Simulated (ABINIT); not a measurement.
# ZnS (F-43m) in ABINIT: notebook, part 2 of 2

ABINIT 10.8.3 (patched build). Earlier steps stand in the parts before.

### Step 3. Equation of state, HCTH407

run.abi

```
ndtset 7
getwfk -1
scalecart1 3*0.9795861087
scalecart2 3*0.9864848297
scalecart3 3*0.9932883884
scalecart4 3*1.0000000000
scalecart5 3*1.0066227096
scalecart6 3*1.0131594038
scalecart7 3*1.0196128224

pp_dirpath "./"
pseudos "Zn.GGA_PBE-JTH.xml, S.GGA_PBE-JTH.xml"

acell 3*1.0
rprim
     0.0000000000     5.1060399887     5.1060399887
     5.1060399887     0.0000000000     5.1060399887
     5.1060399887     5.1060399887     0.0000000000
ntypat 2
znucl 30 16
natom 2
typat 1 2
xred
     0.7500000000     0.7500000000     0.7500000000
     0.0000000000     0.0000000000     0.0000000000

ecut 20.0
pawecutdg 40.0

kptopt 1
ngkpt 9 9 9
nshiftk 1
shiftk 0.0 0.0 0.0

ixc 27

nband 13
occopt 3
tsmear 0.00183747

nstep 100
tolvrs 1.0e-9

iomode 3
prtwf 1
prtden 0
prteig 0
prtebands 0
enunit 1
```

Potentials or basis: JTH PAW PBE v2.0.

On the command line:

```
abinit run.abi > log 2>&1
```

run.abo:

```text
.Version 10.8.3 of ABINIT
 DATASET    1 : space group F-4 3 m (#216); Bravais cF (face-center cubic)
================================================================================
 Values of the parameters that define the memory need for DATASET  1.
     intxc =       0    ionmov =       0      iscf =       7    lmnmax =      18
     lnmax =       6     mgfft =      30  mpssoang =       3    mqgrid =    3001
     natom =       2  nloc_mem =       2    nspden =       1   nspinor =       1
    nsppol =       1      nsym =      24    n1xccc =       1    ntypat =       2
    occopt =       3   xclevel =       2
       mpw =        1083          nfft =       27000          nkpt =          35
 PAW method is used; the additional fine FFT grid is defined by:
   mgfftf=        45    nfftf =     91125
================================================================================
================================================================================
[... 71 lines left out ...]
 DATASET    7 : space group F-4 3 m (#216); Bravais cF (face-center cubic)
================================================================================
 Values of the parameters that define the memory need for DATASET  7.
     intxc =       0    ionmov =       0      iscf =       7    lmnmax =      18
     lnmax =       6     mgfft =      30  mpssoang =       3    mqgrid =    3001
     natom =       2  nloc_mem =       2    nspden =       1   nspinor =       1
    nsppol =       1      nsym =      24    n1xccc =       1    ntypat =       2
    occopt =       3   xclevel =       2
       mpw =        1222          nfft =       27000          nkpt =          35
 PAW method is used; the additional fine FFT grid is defined by:
[... 1505 lines left out ...]
            acell      1.0000000000E+00  1.0000000000E+00  1.0000000000E+00 Bohr
           etotal1    -7.5331551101E+01
           etotal2    -7.5333023880E+01
           etotal3    -7.5334165473E+01
           etotal4    -7.5335009560E+01
           etotal5    -7.5335583749E+01
           etotal6    -7.5335919635E+01
           etotal7    -7.5336034943E+01
            fcart1    -4.3066769202E-28 -1.0420375965E-28  4.3066769202E-28
                       4.3066769202E-28  1.0420375965E-28 -4.3066769202E-28
            fcart2     3.3247481843E-30 -3.0046718380E-29  5.6781739598E-29
                      -3.3247481843E-30  3.0046718380E-29 -5.6781739598E-29
            fcart3    -2.8290364847E-46 -6.6363545179E-30  2.8290364847E-46
                       2.8290364847E-46  6.6363545179E-30 -2.8290364847E-46
            fcart4    -1.9958905222E-29  3.2775605850E-29 -1.9958905222E-29
                       1.9958905222E-29 -3.2775605850E-29  1.9958905222E-29
            fcart5     3.4552642101E-28 -5.0000322554E-28 -7.3574086611E-29
                      -3.4552642101E-28  5.0000322554E-28  7.3574086611E-29
[... 38 lines left out ...]
                       0.0000000000E+00  0.0000000000E+00  0.0000000000E+00
           xangst1     3.9702624958E+00  3.9702624958E+00  3.9702624958E+00
                       0.0000000000E+00  0.0000000000E+00  0.0000000000E+00
           xangst2     3.9982230120E+00  3.9982230120E+00  3.9982230120E+00
                       0.0000000000E+00  0.0000000000E+00  0.0000000000E+00
           xangst3     4.0257978354E+00  4.0257978354E+00  4.0257978354E+00
                       0.0000000000E+00  0.0000000000E+00  0.0000000000E+00
           xangst4     4.0529999972E+00  4.0529999972E+00  4.0529999972E+00
                       0.0000000000E+00  0.0000000000E+00  0.0000000000E+00
           xangst5     4.0798418392E+00  4.0798418392E+00  4.0798418392E+00
                       0.0000000000E+00  0.0000000000E+00  0.0000000000E+00
           xangst6     4.1063350608E+00  4.1063350608E+00  4.1063350608E+00
                       0.0000000000E+00  0.0000000000E+00  0.0000000000E+00
           xangst7     4.1324907664E+00  4.1324907664E+00  4.1324907664E+00
                       0.0000000000E+00  0.0000000000E+00  0.0000000000E+00
             xred      7.5000000000E-01  7.5000000000E-01  7.5000000000E-01
                       0.0000000000E+00  0.0000000000E+00  0.0000000000E+00
 Calculation completed.
```

What came out:

* Equilibrium volume: 20.94 Å³/atom (rough: see the caveat)
* Bulk modulus: 57 GPa (rough)

Energy against volume, from the lowest point:
```
volume (Å³/atom)  energy (meV/atom)
          18.543              61.01
          18.938              40.97
          19.332              25.44
          19.727              13.95
          20.121               6.14
          20.516               1.57
          20.910               0.00
```

Caveat: the cutoff is too short for stress, so the log's stress isn't used; pressures at fixed basis lie under the slope of the energies; the minimum lies near or beyond the end of the volumes run; the PAW data sets were made with another functional, which shifts forces and pressure a little.

### Step 4. Band structure, WC

run.abi

```
ndtset 2

pp_dirpath "./"
pseudos "Zn.GGA_PBE-JTH.xml, S.GGA_PBE-JTH.xml"

acell 3*1.0
rprim
     0.0000000000     5.1060399887     5.1060399887
     5.1060399887     0.0000000000     5.1060399887
     5.1060399887     5.1060399887     0.0000000000
ntypat 2
znucl 30 16
natom 2
typat 1 2
xred
     0.7500000000     0.7500000000     0.7500000000
     0.0000000000     0.0000000000     0.0000000000

ecut 544.227725 eV
pawecutdg 40.0

ixc 23

occopt 3
tsmear 0.00183747

nstep 100

iomode 3
prtwf 0
prteig 0
prtebands 0
enunit 2
prtden1 1

kptopt1 1
ngkpt1 9 9 9
nshiftk1 1
shiftk1 0.0 0.0 0.0
nband1 13
tolvrs1 1.0e-9

iscf2 -2
getden2 1
nband2 17
nbdbuf2 2
tolwfr2 1.0e-12
kptopt2 -9
ndivsm2 8
prteig2 1
kptbounds2
     0.0000000000     0.0000000000     0.0000000000
     0.5000000000     0.0000000000     0.5000000000
     0.5000000000     0.2500000000     0.7500000000
     0.3750000000     0.3750000000     0.7500000000
     0.0000000000     0.0000000000     0.0000000000
     0.5000000000     0.5000000000     0.5000000000
     0.6250000000     0.2500000000     0.6250000000
     0.5000000000     0.2500000000     0.7500000000
     0.5000000000     0.5000000000     0.5000000000
     0.3750000000     0.3750000000     0.7500000000
```

Potentials or basis: JTH PAW PBE v2.0.

On the command line:

```
abinit run.abi > log 2>&1
```

run.abo:

```text
.Version 10.8.3 of ABINIT
 DATASET    1 : space group F-4 3 m (#216); Bravais cF (face-center cubic)
================================================================================
 Values of the parameters that define the memory need for DATASET  1.
     intxc =       0    ionmov =       0      iscf =      17    lmnmax =      18
     lnmax =       6     mgfft =      30  mpssoang =       3    mqgrid =    3001
     natom =       2  nloc_mem =       2    nspden =       1   nspinor =       1
    nsppol =       1      nsym =      24    n1xccc =       1    ntypat =       2
    occopt =       3   xclevel =       2
       mpw =        1153          nfft =       27000          nkpt =          35
 PAW method is used; the additional fine FFT grid is defined by:
   mgfftf=        45    nfftf =     91125
================================================================================
================================================================================

 DATASET    2 : space group F-4 3 m (#216); Bravais cF (face-center cubic)
================================================================================
 Values of the parameters that define the memory need for DATASET  2.
     intxc =       0    ionmov =       0      iscf =      -2    lmnmax =      18
     lnmax =       6     mgfft =      30  mpssoang =       3    mqgrid =    3001
     natom =       2  nloc_mem =       2    nspden =       1   nspinor =       1
    nsppol =       1      nsym =      24    n1xccc =       1    ntypat =       2
    occopt =       3   xclevel =       2
[... 1918 lines left out ...]
 kpt#   4, nband= 17, wtk=  1.00000, kpt=  0.0652  0.0000  0.0652 (reduced coord)
  -7.94495   -1.21006   -1.19297   -1.19297   -0.71175   -0.70374    4.76304    5.04933
   5.04933    7.55174   11.22525   11.64094   11.64094   16.14501   16.84584   17.18391
  19.72963
 kpt#   5, nband= 17, wtk=  1.00000, kpt=  0.0870  0.0000  0.0870 (reduced coord)
[... 525 lines left out ...]
   3.55718    9.38538   11.43824   13.75142   14.11522   15.87574   17.26027   20.64050
  21.59776
 kpt# 137, nband= 17, wtk=  1.00000, kpt=  0.3929  0.3929  0.7143 (reduced coord)
  -6.77961   -1.11225   -0.94342   -0.79577   -0.67904   -0.37772    0.47220    2.04212
   3.47772    9.30074   11.34930   13.96830   14.38942   15.71426   17.26469   20.78096
  22.08002
 kpt# 138, nband= 17, wtk=  1.00000, kpt=  0.3839  0.3839  0.7321 (reduced coord)
  -6.76143   -1.11933   -0.93129   -0.80310   -0.67589   -0.36397    0.49147    1.99634
   3.40671    9.22015   11.20394   14.20487   14.63230   15.62469   17.32588   20.79286
  22.20794
 kpt# 139, nband= 17, wtk=  1.00000, kpt=  0.3750  0.3750  0.7500 (reduced coord)
  -6.75003   -1.12710   -0.92191   -0.81235   -0.67182   -0.35892    0.49890    2.01011
   3.34590    9.14913   11.02532   14.37927   14.82961   15.65834   17.45358   20.67856
  21.99685

== END DATASET(S) ==============================================================
================================================================================

 -outvars: echo values of variables after computation  --------
            acell      1.0000000000E+00  1.0000000000E+00  1.0000000000E+00 Bohr
           etotal1    -7.4731788058E+01
            fcart1    -1.3183627768E-29 -5.6827979882E-46  1.3183627768E-29
                       1.3183627768E-29  5.6827979882E-46 -1.3183627768E-29
            rprim      0.0000000000E+00  5.1060399887E+00  5.1060399887E+00
                       5.1060399887E+00  0.0000000000E+00  5.1060399887E+00
                       5.1060399887E+00  5.1060399887E+00  0.0000000000E+00
           strten1     8.2404516078E-05  8.2404516078E-05  8.2404516078E-05
                       0.0000000000E+00  0.0000000000E+00  0.0000000000E+00
           xangst      4.0529999972E+00  4.0529999972E+00  4.0529999972E+00
                       0.0000000000E+00  0.0000000000E+00  0.0000000000E+00
             xred      7.5000000000E-01  7.5000000000E-01  7.5000000000E-01
                       0.0000000000E+00  0.0000000000E+00  0.0000000000E+00
 Calculation completed.
```

Results:

* Free energy: -2033.5555 eV
* Band gap on the k mesh: 1.93 eV, direct
* Valence electrons inside the program's atomic spheres: Zn 10.80; S 3.59

Levels at the corners of the path, in eV from the valence-band top:
```tsv
point	band 5	band 6	band 7	band 8	band 9	band 10	band 11	band 12	band 13	band 14
Γ	-5.88	-5.88	0.00	0.00	0.00	1.93	6.29	6.29	6.29	11.62
X	-5.80	-5.67	-4.61	-2.25	-2.25	3.22	3.95	10.78	11.83	11.83
W	-5.92	-5.48	-4.64	-2.80	-2.76	5.55	5.96	7.72	8.05	12.29
K	-5.84	-5.53	-4.67	-3.16	-1.83	3.98	5.85	9.21	9.66	10.49
Γ	-5.88	-5.88	0.00	0.00	0.00	1.93	6.29	6.29	6.29	11.62
L	-5.85	-5.68	-5.36	-0.88	-0.88	3.17	6.81	6.81	8.66	11.92
U	-5.84	-5.53	-4.67	-3.16	-1.83	3.98	5.85	9.21	9.66	10.49
W	-5.92	-5.48	-4.64	-2.80	-2.76	5.55	5.96	7.72	8.05	12.29
L	-5.85	-5.68	-5.36	-0.88	-0.88	3.17	6.81	6.81	8.66	11.92
K	-5.84	-5.53	-4.67	-3.16	-1.83	3.98	5.85	9.21	9.66	10.49
```

Caveat: the cutoff is too short for stress, so the log's stress isn't used; the PAW data sets were made with another functional, which shifts forces and pressure a little.

### Step 5. Equation of state, RPBE

run.abi

```
# Datasets: one volume each
ndtset 7
getwfk -1
scalecart1 3*0.9795861087
scalecart2 3*0.9864848297
scalecart3 3*0.9932883884
scalecart4 3*1.0000000000
scalecart5 3*1.0066227096
scalecart6 3*1.0131594038
scalecart7 3*1.0196128224

# Pseudopotentials
pp_dirpath "./"
pseudos "Zn.GGA_PBE-JTH.xml, S.GGA_PBE-JTH.xml"

# Structure
acell 3*1.0 Angstrom
rprim
     0.0000000000     2.7020000000     2.7020000000
     2.7020000000     0.0000000000     2.7020000000
     2.7020000000     2.7020000000     0.0000000000
ntypat 2
znucl 30 16
natom 2
typat 1 2
xred
     0.7500000000     0.7500000000     0.7500000000
     0.0000000000     0.0000000000     0.0000000000

# Plane-wave basis
ecut 544.227725 eV
pawecutdg 40.0

# k points
kptopt 1
ngkpt 9 9 9
nshiftk 1
shiftk 0.0 0.0 0.0

# Exchange and correlation
ixc 15

# Bands and occupations
nband 13
occopt 3
tsmear 0.05 eV

# SCF cycle
nstep 100
tolvrs 1.0e-9

# Output
iomode 3
prtwf 1
prtden 0
prteig 0
prtebands 0
enunit 1
```

Potentials or basis: JTH PAW PBE v2.0.

On the command line:

```
abinit run.abi > log 2>&1
```

run.abo:

```text
.Version 10.8.3 of ABINIT
 DATASET    1 : space group F-4 3 m (#216); Bravais cF (face-center cubic)
================================================================================
 Values of the parameters that define the memory need for DATASET  1.
     intxc =       0    ionmov =       0      iscf =      17    lmnmax =      18
     lnmax =       6     mgfft =      30  mpssoang =       3    mqgrid =    3001
     natom =       2  nloc_mem =       2    nspden =       1   nspinor =       1
    nsppol =       1      nsym =      24    n1xccc =       1    ntypat =       2
    occopt =       3   xclevel =       2
       mpw =        1083          nfft =       27000          nkpt =          35
 PAW method is used; the additional fine FFT grid is defined by:
   mgfftf=        45    nfftf =     91125
================================================================================
================================================================================
[... 71 lines left out ...]
 DATASET    7 : space group F-4 3 m (#216); Bravais cF (face-center cubic)
================================================================================
 Values of the parameters that define the memory need for DATASET  7.
     intxc =       0    ionmov =       0      iscf =      17    lmnmax =      18
     lnmax =       6     mgfft =      30  mpssoang =       3    mqgrid =    3001
     natom =       2  nloc_mem =       2    nspden =       1   nspinor =       1
    nsppol =       1      nsym =      24    n1xccc =       1    ntypat =       2
    occopt =       3   xclevel =       2
       mpw =        1222          nfft =       27000          nkpt =          35
 PAW method is used; the additional fine FFT grid is defined by:
   mgfftf=        45    nfftf =     91125
================================================================================
================================================================================

--------------------------------------------------------------------------------
------------- Echo of variables that govern the present computation ------------
--------------------------------------------------------------------------------
 -outvars: echo values of preprocessed input variables --------
            acell      1.8897261259E+00  1.8897261259E+00  1.8897261259E+00 Bohr
              amu      6.53900000E+01  3.20660000E+01
             ecut      2.00000000E+01 Hartree
[... 149 lines left out ...]

   2.06649828E+02                                ecore*ucvol(ha*bohr**3)
--------------------------------------------------------------------------------

================================================================================

--- !BeginCycle
iteration_state: {dtset: 1, }
solver: {iscf: 17, nstep: 100, nline: 4, wfoptalg: 10, }
tolerances: {tolvrs: 1.00E-09, }
...
[... 1320 lines left out ...]
-Cartesian components of stress tensor (GPa)         [Pressure= -4.5514E-01 GPa]
- sigma(1 1)=  4.55140903E-01  sigma(3 2)=  0.00000000E+00
- sigma(2 2)=  4.55140903E-01  sigma(3 1)=  0.00000000E+00
- sigma(3 3)=  4.55140903E-01  sigma(2 1)=  0.00000000E+00

== END DATASET(S) ==============================================================
================================================================================

 -outvars: echo values of variables after computation  --------
            acell      1.8897261259E+00  1.8897261259E+00  1.8897261259E+00 Bohr
           etotal1    -7.4612666748E+01
           etotal2    -7.4614239395E+01
           etotal3    -7.4615452995E+01
           etotal4    -7.4616345751E+01
           etotal5    -7.4616944556E+01
           etotal6    -7.4617284196E+01
           etotal7    -7.4617387486E+01
            fcart1    -1.3458365366E-29 -6.7291826832E-30  2.6916730733E-29
                       1.3458365366E-29  6.7291826832E-30 -2.6916730733E-29
            fcart2     2.6728495689E-29  1.3364247844E-29 -5.3456991377E-29
                      -2.6728495689E-29 -1.3364247844E-29  5.3456991377E-29
            fcart3    -4.9772658850E-30  1.6590886283E-30  1.6590886283E-30
                       4.9772658850E-30 -1.6590886283E-30 -1.6590886283E-30
            fcart4    -0.0000000000E+00 -0.0000000000E+00 -0.0000000000E+00
                      -0.0000000000E+00 -0.0000000000E+00 -0.0000000000E+00
            fcart5     6.5484454270E-30 -3.2742227135E-30 -6.5484454270E-30
                      -6.5484454270E-30  3.2742227135E-30  6.5484454270E-30
[... 38 lines left out ...]
                       0.0000000000E+00  0.0000000000E+00  0.0000000000E+00
           xangst1     3.9702624986E+00  3.9702624986E+00  3.9702624986E+00
                       0.0000000000E+00  0.0000000000E+00  0.0000000000E+00
           xangst2     3.9982230148E+00  3.9982230148E+00  3.9982230148E+00
                       0.0000000000E+00  0.0000000000E+00  0.0000000000E+00
           xangst3     4.0257978382E+00  4.0257978382E+00  4.0257978382E+00
                       0.0000000000E+00  0.0000000000E+00  0.0000000000E+00
           xangst4     4.0530000000E+00  4.0530000000E+00  4.0530000000E+00
                       0.0000000000E+00  0.0000000000E+00  0.0000000000E+00
           xangst5     4.0798418420E+00  4.0798418420E+00  4.0798418420E+00
                       0.0000000000E+00  0.0000000000E+00  0.0000000000E+00
           xangst6     4.1063350636E+00  4.1063350636E+00  4.1063350636E+00
                       0.0000000000E+00  0.0000000000E+00  0.0000000000E+00
           xangst7     4.1324907692E+00  4.1324907692E+00  4.1324907692E+00
                       0.0000000000E+00  0.0000000000E+00  0.0000000000E+00
             xred      7.5000000000E-01  7.5000000000E-01  7.5000000000E-01
                       0.0000000000E+00  0.0000000000E+00  0.0000000000E+00
 Calculation completed.
```

What came out:

```yaml
Equilibrium_volume: "20.90 Å³/atom (rough: see the caveat)"
Bulk_modulus: 62 GPa (rough)
```

Energy against volume, from the lowest point:
```tsv
volume (Å³/atom)	energy (meV/atom)
18.543	64.23
18.938	42.83
19.332	26.32
19.727	14.17
20.121	6.03
20.516	1.41
20.910	0.00
```

Caveat: the cutoff is too short for stress, so the log's stress isn't used; pressures at fixed basis lie under the slope of the energies; the minimum lies near or beyond the end of the volumes run; the PAW data sets were made with another functional, which shifts forces and pressure a little.

### Step 6. The runs side by side

| task | level | potentials or basis | cutoff (eV) | fine-grid cutoff | gap on the mesh (eV) |
| --- | --- | --- | --- | --- | --- |
| band structure | LDA-Teter | PseudoDojo NC SR LDA v0.4.1 standard | 980 | - | 1.86 |
| equation of state | HCTH407 | JTH PAW PBE v2.0 | 544 | 1088.46 eV | - |
| band structure | WC | JTH PAW PBE v2.0 | 544 | 1088.46 eV | 1.93 |
| equation of state | RPBE | JTH PAW PBE v2.0 | 544 | 1088.46 eV | - |

Alike in all rows: no spin polarisation; cell as given; k mesh 9 × 9 × 9; smearing fermi-dirac 0.05 eV.

Caveats: the PAW data sets were made with another functional, which shifts forces and pressure a little (some runs); pressures at fixed basis lie under the slope of the energies (some runs); the minimum lies near or beyond the end of the volumes run (some runs).

Absolute energies hang on the potentials; compare differences alone.

### Step 7. Comparison with measurements

Step 2. Measured gap of ZnS: 3.85 eV (direct; 19 K; quoted in “Electronic, vibrational, and thermodynamic properties of ZnS (zincblende and rocksalt structure)”, 2009, arxiv:0911.5022). This calculation gives 1.86 eV (-1.99 eV). So large a miss can be the level of theory's own, or it may mean another phase, state or a wrong row. The value is that of LDA-Teter, without temperature or zero-point motion. Semilocal functionals fall short of measured gaps as a rule.

Step 4. Against the measured gap of ZnS, 3.85 eV (direct; 19 K; quoted in “Electronic, vibrational, and thermodynamic properties of ZnS (zincblende and rocksalt structure)”, 2009, arxiv:0911.5022), the calculated 1.93 eV is off by -1.92 eV. The value is that of WC, without temperature or zero-point motion. Semilocal functionals fall short of measured gaps as a rule.
